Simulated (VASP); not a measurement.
## CuCl2: equation of state with PBE

Crystal: CuCl2.

```
Cu Cl
1.0
    -2.25486    2.25486    6.85990
     2.25486   -2.25486    6.85990
     2.25486    2.25486   -6.85990
Cu Cl
1 2
Direct
  0.00000 0.00000 0.00000
  0.00000 0.50000 0.50000
  0.50000 0.00000 0.50000
```

Measurements of this composition are mostly on another form, of space group No. 12.

```
Program                : VASP 6.6.1
Task                   : equation of state
Functional             : PBE
Potentials or basis    : VASP PAW PBE potentials, release 64 (Cu, Cl)
Cutoff                 : 520 eV
k mesh                 : 8 × 8 × 8
Occupations            : fermi-dirac, width 0.05 eV
Spin                   : no spin polarisation
Further INCAR settings : ALGO = Normal; EDIFF = 1e-07; NBANDS = 20
```

- Equilibrium volume: 47.18 Å³/atom
- Bulk modulus at fixed shape and positions: 22 GPa
- Pressure derivative of the bulk modulus: 4.5 (rough: it moves with the points fitted)

Energy against volume, from the lowest point:
| volume (Å³/atom) | energy (meV/atom) |
| --- | --- |
| 43.714 | 19.64 |
| 44.644 | 10.07 |
| 45.574 | 3.84 |
| 46.505 | 0.58 |
| 47.435 | 0.00 |

All runs of the series together: 45 min on 1 thread of AMD EPYC 7R43 64-Core Processor (Zen 3), on a shared host.

Caveat: the cell was scaled at fixed shape and fractional positions, which overstates the stiffness of a crystal with free parameters, most of all of layers and chains; the run has no spin polarisation.
